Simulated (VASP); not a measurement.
A run of VASP 6.6.1 is set up as follows.

Contents of INCAR:

```
SYSTEM = HBr
PREC     = Accurate       ! precision mode
ENCUT    = 520            ! plane-wave cutoff, eV
EDIFF    = 1E-8           ! SCF threshold, eV
ISMEAR   = -1             ! smearing method
SIGMA    = 0.01           ! smearing width, eV
LREAL    = .FALSE.        ! projectors in reciprocal space
LASPH    = .TRUE.         ! aspherical terms in the spheres
NELM     = 100            ! most SCF steps
ALGO     = Fast           ! electronic algorithm
ISIF     = 2              ! what is computed and relaxed
LWAVE    = .FALSE.        ! write WAVECAR
LCHARG   = .FALSE.        ! write CHGCAR
GGA      = PE             ! functional
LEFG     = .TRUE.       
NBANDS   = 16             ! bands
```

File KPOINTS:

```
regular mesh
0
G
  8 8 6
  0 0 0
```

File POSCAR:

```
HBr
1.0
    3.0600000000     -2.7200000000      0.0000000000
    3.0600000000      2.7200000000      0.0000000000
    0.0000000000      0.0000000000      5.6140000000
H Br
2 2
Direct
    0.9250000000      0.0750000000      0.8210000000
    0.0750000000      0.9250000000      0.3210000000
    0.7500000000      0.2500000000      0.0000000000
    0.2500000000      0.7500000000      0.5000000000
```

Potentials or basis: VASP PAW PBE potentials, release 64 (H, Br).

Launch:

```sh
$ cat potpaw_PBE.64/H/POTCAR potpaw_PBE.64/Br/POTCAR > POTCAR
$ mpirun -np 1 vasp_std > vasp.out
```

Problem. Predict the pressure.

Solution. 3.5 GPa.

Problem. Predict the largest force.

Solution. 1.710 eV/Å.

Stress tensor (GPa, compression positive):
```
1.01 0.00 0.00
0.00 4.55 0.00
0.00 0.00 4.90
```

Caveat: forces of over 1 eV/Å show positions far from the minimum, so gaps and moduli don't describe the material at rest.

Time and hardware: the VASP run behind this (4 atoms in its input) needed 63 s on one MPI rank of Intel Xeon Platinum 8488C (Sapphire Rapids). The host was shared with other jobs, which can slow a run.
